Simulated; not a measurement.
# TiNi (Pm-3m) in the unnamed code: a series of runs

One crystal, TiNi, is run at these levels: PBEsol; tasks: single point, equation of state.

Program: the unnamed code. These are calculated values, not measurements. Logs are shortened: lines on timing, memory, paths and dates and some standing lists are left out, and cuts for length are marked.

**1. Starting point**

It takes space group Pm-3m (No. 221, cubic). The conventional cell has a = 2.988 Å, b = 2.988 Å, c = 2.988 Å, α = 90.00°, β = 90.00°, γ = 90.00°. Ni (site symmetry m-3m) has 8 Ti at 2.59 Å as nearest neighbours. Ti (site symmetry m-3m) has 8 Ni at 2.59 Å as nearest neighbours.

The cell comes from a database or a generator and needn't be the stable form of this composition.

**2. Single point, PBEsol, collinear spin, ferromagnetic start, 12.54 Å³/atom (volume scaled by 0.94)**

input.yaml

```yaml
crystal:
  lattice:
    - [2.9270680729, 0.0, 0.0]
    - [0.0, 2.9270680729, 0.0]
    - [0.0, 0.0, 2.9270680729]
  atoms:
    - { symbol: Ni, position: [0.0, 0.0, 0.0], spin: 1.0 }
    - { symbol: Ti, position: [0.5, 0.5, 0.5], spin: 1.0 }
hamiltonian:
  xc: pbesol
  pseudopotentials: { kind: paw, source: jth, xc_functional: pbe }
magnetization:
  spin_polarized: true
kpoints:
  mp_grid: { grid: [9, 9, 9] }
scf:
  occupations: { method: fermi_dirac, width: 0.05 }
output:
  forces: true
  stress: true
  eigenvalues: true
```

Potentials or basis: JTH PAW.

On the command line:

```
$ dft run input.yaml --threads 2 --pin off --max-ram 5632MiB --backend cpu --events-out ev --progress --plain --runs-dir out
```

The program printed:

```text
Warning: the checks of this Ni dataset prove no rule for summing its radial tables, as where they were carried onto another mesh than they were made on, and Gregory's rule is taken, under which a leading mesh point left out moves its sums only by what lay on the interval it spanned. That does not make them correct, and they differ from Quantum ESPRESSO's on this file; a re-export a fraction of a mesh step off can move them. hamiltonian.pseudopotentials.radial_quadrature: simpson_from_first_knot sums it by `pw.x`'s rule; on a PAW file no value gives `pw.x`'s numbers. What more to know: hamiltonian.pseudopotentials.radial_quadrature, in the input reference
Warning: the checks of this Ti dataset prove no rule for summing its radial tables, as where they were carried onto another mesh than they were made on, and Gregory's rule is taken, under which a leading mesh point left out moves its sums only by what lay on the interval it spanned. That does not make them correct, and they differ from Quantum ESPRESSO's on this file; a re-export a fraction of a mesh step off can move them. hamiltonian.pseudopotentials.radial_quadrature: simpson_from_first_knot sums it by `pw.x`'s rule; on a PAW file no value gives `pw.x`'s numbers. What more to know: hamiltonian.pseudopotentials.radial_quadrature, in the input reference
Warning: RAYON_NUM_THREADS=2 ignored (pool sized by the plan → 2); use --threads N
Engine: dft, x86_64-unknown-linux-gnu
Pseudopotentials: kind: paw
Pseudopotential: Ni, paw, valence charge 18, recommended cutoff 2400 eV (normal), Ni.paw
Pseudopotential: Ti, paw, valence charge 12, recommended cutoff 1230 eV (normal), Ti.paw
Functional definition: PBEsol
  exchange = pbesol_x
  correlation = pbesol_c
Crystal: 2 atoms, lattice volume = 25.078 Å³
Basis set: ecut = 2400 eV, 6667 PW (Γ), exchange–correlation on 96×96×96 points (8 copies of the dense FFT grid, shifted against one another)
Bands: 20, of which v1, the nominal top of the filled ones, is band 15 counted from 1 (14 counted from 0)
Symmetry: 48 space group operations
Space group: Pm-3m (ITA 221), of the structure as read, at distance tolerance 2.9e-5 Å
Magnetic group: BNS 221.92 (UNI 1594), of the structure as read, at distance tolerance 2.9e-5 Å
k-points: 35 of 729
Non-local potential: Ni, projectors of the file, l = 0: 2, l = 1: 2, l = 2: 2
Non-local potential: Ti, projectors of the file, l = 0: 2, l = 1: 2, l = 2: 2
PAW form: soft (Blöchl's): semilocal exchange-correlation on the pseudo side does not see the compensation charge
PAW frozen core: Ni, regenerated for the run's functional, and the local potential with it (the file was generated under x = pbe(κ = 0.804, μ = 0.2195149727645171), c = pbe(β = 0.06672455060314922))
PAW frozen core: Ti, regenerated for the run's functional, and the local potential with it (the file was generated under x = pbe(κ = 0.804, μ = 0.2195149727645171), c = pbe(β = 0.06672455060314922))
PAW one-centre angular grid: Ni, 590 points (default); XC on 64 Gauss nodes
PAW one-centre angular grid: Ti, 590 points (default); XC on 64 Gauss nodes
Initial density: superposition of atomic densities (chi_scale 0.1, normalization cell)
Starting moments: Σ|m| = 2 μB on 2 of 2 sites
Initial wavefunctions: pseudopotential atomic-orbital guess
Functional: x = pbesol(κ = 0.804, μ = 0.12345679012345678), c = pbesol(β = 0.046)
SCF iter   1: F=—  HF=-8279.625269 eV  |F-HF|=—  |Δ(HF+E_count)|=         —  Δρ=1.04e-1 (↑1.04e-1 ↓9.17e-2)  dr2=7.80e0  dr2_m=1.05e0  M=0.405 μB ∫|m|=0.405 μB  β_m=0.30  ethr=3.10e-3  ⟨swp⟩=7.9  Hψ=8365  notcnv=0
Mixer restart at iter 1: flushing history
preconditioner: auto → none  [metal: Δε(μ)=0.057 eV  Ē_g=14.059 eV  σ=0.050 eV  W_gap=0.28  n_scr=6 (ndim 8)  ℏωp=33.2 eV  f_vac=0.000  D(μ)=1.78/eV (n_scr^D=18)  sad-step TF]
SCF iter   2: F=—  HF=-8279.489372 eV  |F-HF|=—  |Δ(HF+E_count)|=   1.36e-1  Δρ=7.54e-2 (↑7.54e-2 ↓5.88e-2)  dr2=3.75e0  dr2_m=5.10e-1  M=0.404 μB ∫|m|=0.404 μB  β_m=0.60  ethr=3.10e-3  ⟨swp⟩=3.3  Hψ=3105  notcnv=0
SCF iter   3: F=—  HF=-8278.739367 eV  |F-HF|=—  |Δ(HF+E_count)|=   7.50e-1  Δρ=4.01e-2 (↑2.34e-2 ↓4.01e-2)  dr2=7.00e-1  dr2_m=2.26e-2  M=0.272 μB ∫|m|=0.272 μB  β_m=0.50  ethr=3.10e-3  ⟨swp⟩=3.8  Hψ=3486  notcnv=0
SCF iter   4: F=—  HF=-8278.504350 eV  |F-HF|=—  |Δ(HF+E_count)|=   2.35e-1  Δρ=1.87e-2 (↑1.87e-2 ↓1.05e-2)  dr2=1.49e-1  dr2_m=1.02e-2  M=0.220 μB ∫|m|=0.220 μB  β_m=0.52  ethr=2.33e-3  ⟨swp⟩=2.2  Hψ=2757  notcnv=0
[... 11 lines left out ...]
SCF converged after 12 iterations
Magnetization: 0.0000 μB (15.0000 up, 15.0000 down)
Absolute magnetization: 0.0000 μB (∫|ρ↑−ρ↓|, with the PAW one-centre terms)
Spin contamination: 0.0000 ħ² per cell (⟨S²⟩ above its minimum at these occupations)
Per-site moments (μB) at R_I (Å): [(1.3428858062399772e-6, 1.0456525652668265), (1.1188106750023044e-6, 1.0456525652668265)]
Free energy (F): -8278.656046 eV
Harris-Foulkes:  -8278.656046 eV  (|F-HF|=1.53e-10)
Internal energy: -8278.628648 eV  (E = F + TS)
E sigma→0 (E₀):  -8278.642347 eV
Entropy (-TS):   -0.027398 eV (-13.699 meV/atom)
Fermi energy:    18.447318 eV
--- Per-component energies (eV) ---
  E_band       = -388.438247
  E_kinetic    = 999.432772
  E_local      = -4200.630564  (includes V_loc(G=0)·N_el)
  E_nonlocal   = -60.717748
  E_hartree    = 1504.585085
  E_xc         = -268.697802
  E_vxc        = -335.330780  (∫ρ·V_xc dr)
  E_paw        = -2134.617056  (= ΣΔE_a)
  E_vpaw       = 199.637472  (= ΣTr[D̂ρ^β])
  E_aug_tail   = 0.000050  (compensation charges beyond the density's cutoff)
  E_ewald      = -4118.319814
  E_core_change = 0.336430  (= ΣΔE_core)
  E_smearing   = -0.027398  (= −TS)
  E_closure    = -0.000000  (closes the sum)
  Σ components = -8278.656046   (vs F -8278.656046, Δ=0.00e0)
--- Forces (eV/Å), atoms counted from 1 ---
  atom   1  Ni    -0.00000000     0.00000000     0.00000000
  atom   2  Ti     0.00000000    -0.00000000     0.00000000
  max |Σ_I F_I| component: 3.33e-29 eV/Å
--- Stress (GPa, compression-positive) ---
        9.106299       0.000000       0.000000
       -0.000000       9.106299       0.000000
        0.000000       0.000000       9.106299
  P = ⅓ Tr σ = 9.1063 GPa (91.063 kbar)
--- Band table (eV; the first three rows and the last of 70) ---
  k-point 0 ↑: bands = ["-84.9971", "-45.5277", "-45.5277", "-45.5277", "-38.3466", "-14.5399", "-14.5399", "-14.5399", "10.2527", "14.1398", "14.1398", "16.2557", "16.2557", "16.2557", "18.9092", "18.9092", "21.2809", "21.2809", "21.2809", "27.4873"]
  k-point 1 ↑: bands = ["-84.9970", "-45.5301", "-45.5275", "-45.5275", "-38.3413", "-14.5853", "-14.5367", "-14.5367", "10.5094", "14.2451", "14.2525", "16.2382", "16.2382", "16.2921", "18.7947", "18.9518", "20.9333", "20.9333", "21.2358", "26.3877"]
  k-point 2 ↑: bands = ["-84.9966", "-45.5363", "-45.5270", "-45.5270", "-38.3279", "-14.6989", "-14.5284", "-14.5284", "11.2442", "14.5211", "14.5422", "16.1989", "16.1989", "16.3873", "18.4720", "18.9697", "20.2079", "20.2079", "21.1183", "24.4427"]
  k-point 34 ↓: bands = ["-84.9939", "-45.5424", "-45.5424", "-45.5424", "-38.2304", "-14.8122", "-14.8118", "-14.8118", "15.2586", "15.3743", "15.3743", "15.9914", "16.0080", "16.0080", "17.2159", "17.2159", "21.6717", "21.6717", "25.1630", "25.6458"]
```

It took 8.6 s on 2 threads of Intel Xeon Platinum 8488C (Sapphire Rapids), shared host; peak memory 0.78 GiB.

Results:

- Free energy: -8278.6560 eV
- Pressure: 9.1 GPa
- Band gap on the k mesh: none (metal or under the smearing width)
- Net moment: 0.00 μB per cell
- Absolute moment: 0.00 μB per cell

Caveat: the starting moments weren't kept.

**3. Single point, PBEsol, collinear spin, ferromagnetic start, 12.81 Å³/atom (volume scaled by 0.96)**

Edit input.yaml of step 2 so:

```diff
@@ -2,5 +2,5 @@
   lattice:
-    - [2.9270680729, 0.0, 0.0]
-    - [0.0, 2.9270680729, 0.0]
-    - [0.0, 0.0, 2.9270680729]
+    - [2.9476819075, 0.0, 0.0]
+    - [0.0, 2.9476819075, 0.0]
+    - [0.0, 0.0, 2.9476819075]
   atoms:
```

Potentials or basis: JTH PAW.

On the command line:

```
$ dft run input.yaml --threads 2 --pin off --max-ram 5632MiB --backend cpu --events-out ev --progress --plain --runs-dir out
```

Wall time 8.8 s (2 threads of Intel Xeon Platinum 8488C (Sapphire Rapids), shared host); peak memory 0.81 GiB.

The run converged. Its results:

```yaml
Free_energy: -8278.6791 eV
Pressure: 4.8 GPa
Band_gap_on_the_k_mesh: none (metal or under the smearing width)
Net_moment: 0.00 μB per cell
Absolute_moment: 0.00 μB per cell
```

Caveat: the starting moments weren't kept.

**4. Single point, PBEsol, collinear spin, ferromagnetic start, 13.07 Å³/atom (volume scaled by 0.98)**

Edit input.yaml of step 3 so:

```diff
@@ -2,5 +2,5 @@
   lattice:
-    - [2.9476819075, 0.0, 0.0]
-    - [0.0, 2.9476819075, 0.0]
-    - [0.0, 0.0, 2.9476819075]
+    - [2.9680113906, 0.0, 0.0]
+    - [0.0, 2.9680113906, 0.0]
+    - [0.0, 0.0, 2.9680113906]
   atoms:
```

On the command line:

```
$ dft run input.yaml --threads 2 --pin off --max-ram 5632MiB --backend cpu --events-out ev --progress --plain --runs-dir out
```

Run time: 9.6 s. Hardware: 2 threads of Intel Xeon Platinum 8488C (Sapphire Rapids), shared host; peak memory 0.82 GiB.

Results (log left out):

- Free energy: -8278.6887 eV
- Pressure: 1.0 GPa
- Band gap on the k mesh: none (metal or under the smearing width)
- Net moment: 0.00 μB per cell
- Absolute moment: 0.00 μB per cell

Caveat: the starting moments weren't kept.

**5. Single point, PBEsol, collinear spin, ferromagnetic start, 13.34 Å³/atom**

Edit input.yaml of step 4 so:

```diff
@@ -2,5 +2,5 @@
   lattice:
-    - [2.9680113906, 0.0, 0.0]
-    - [0.0, 2.9680113906, 0.0]
-    - [0.0, 0.0, 2.9680113906]
+    - [2.98806613, 0.0, 0.0]
+    - [0.0, 2.98806613, 0.0]
+    - [0.0, 0.0, 2.98806613]
   atoms:
```

On the command line:

```
$ dft run input.yaml --threads 2 --pin off --max-ram 5632MiB --backend cpu --events-out ev --progress --plain --runs-dir out
```

It took 10 s on 2 threads of Intel Xeon Platinum 8488C (Sapphire Rapids), shared host; peak memory 0.82 GiB.

Results (log left out):

```
Free energy            : -8278.6860 eV
Pressure               : -2.5 GPa
Band gap on the k mesh : none (metal or under the smearing width)
Net moment             : 0.00 μB per cell
Absolute moment        : 0.00 μB per cell
```

Caveat: the starting moments weren't kept.

**6. Single point, PBEsol, collinear spin, ferromagnetic start, 13.61 Å³/atom (volume scaled by 1.02)**

Edit input.yaml of step 5 so:

```diff
@@ -2,5 +2,5 @@
   lattice:
-    - [2.98806613, 0.0, 0.0]
-    - [0.0, 2.98806613, 0.0]
-    - [0.0, 0.0, 2.98806613]
+    - [3.0078552241, 0.0, 0.0]
+    - [0.0, 3.0078552241, 0.0]
+    - [0.0, 0.0, 3.0078552241]
   atoms:
@@ -21 +21,5 @@
   eigenvalues: true
+  write_density: true
+  write_potential: true
+  elf: true
+  volumetric_format: npy
```

Potentials or basis: JTH PAW.

On the command line:

```
$ dft run input.yaml --threads 2 --pin off --max-ram 5632MiB --backend cpu --events-out ev --progress --plain --runs-dir out
```

It took 13 s on 2 threads of Intel Xeon Platinum 8488C (Sapphire Rapids), shared host; peak memory 0.84 GiB.

The run converged. Its results:

- Free energy: -8278.6724 eV
- Pressure: -5.6 GPa
- Band gap on the k mesh: none (metal or under the smearing width)
- Net moment: 0.00 μB per cell
- Absolute moment: 0.00 μB per cell

Caveat: the starting moments weren't kept.

**7. Single point, PBEsol, collinear spin, ferromagnetic start, 13.87 Å³/atom (volume scaled by 1.04)**

Edit input.yaml of step 6 so:

```diff
@@ -2,5 +2,5 @@
   lattice:
-    - [3.0078552241, 0.0, 0.0]
-    - [0.0, 3.0078552241, 0.0]
-    - [0.0, 0.0, 3.0078552241]
+    - [3.0273872988, 0.0, 0.0]
+    - [0.0, 3.0273872988, 0.0]
+    - [0.0, 0.0, 3.0273872988]
   atoms:
@@ -21,5 +21 @@
   eigenvalues: true
-  write_density: true
-  write_potential: true
-  elf: true
-  volumetric_format: npy
```

On the command line:

```
$ dft run input.yaml --threads 2 --pin off --max-ram 5632MiB --backend cpu --events-out ev --progress --plain --runs-dir out
```

Wall time 11 s (2 threads of Intel Xeon Platinum 8488C (Sapphire Rapids), shared host); peak memory 0.85 GiB.

Results (log left out):

```yaml
Free_energy: -8278.6490 eV
Pressure: -8.4 GPa
Band_gap_on_the_k_mesh: none (metal or under the smearing width)
Net_moment: 0.00 μB per cell
Absolute_moment: 0.00 μB per cell
```

Caveat: the starting moments weren't kept.

**8. Single point, PBEsol, collinear spin, ferromagnetic start, 14.14 Å³/atom (volume scaled by 1.06)**

Edit input.yaml of step 7 so:

```diff
@@ -2,5 +2,5 @@
   lattice:
-    - [3.0273872988, 0.0, 0.0]
-    - [0.0, 3.0273872988, 0.0]
-    - [0.0, 0.0, 3.0273872988]
+    - [3.0466705404, 0.0, 0.0]
+    - [0.0, 3.0466705404, 0.0]
+    - [0.0, 0.0, 3.0466705404]
   atoms:
```

On the command line:

```
$ dft run input.yaml --threads 2 --pin off --max-ram 5632MiB --backend cpu --events-out ev --progress --plain --runs-dir out
```

Run time: 29 s. Hardware: 2 threads of Intel Xeon Platinum 8488C (Sapphire Rapids), shared host; peak memory 0.86 GiB.

It converged, with:

```
Free energy            : -8278.6168 eV
Pressure               : -10.9 GPa
Band gap on the k mesh : none (metal or under the smearing width)
Net moment             : 0.00 μB per cell
Absolute moment        : 0.00 μB per cell
```

Caveat: the starting moments weren't kept.

**9. Equation of state, PBEsol, collinear spin, ferromagnetic start**

Potentials or basis: JTH PAW.

This step only gathers the single runs of the series.

Results:

```
Equilibrium volume                      : 13.14 Å³/atom
Bulk modulus                            : 175 GPa
Pressure derivative of the bulk modulus : 4.3
```

Energy against volume, from the lowest point:
```
volume (Å³/atom)  energy (meV/atom)
          12.539              16.30
          12.806               4.77
          13.073               0.00
          13.340               1.32
          13.606               8.11
          13.873              19.81
          14.140              35.94
```
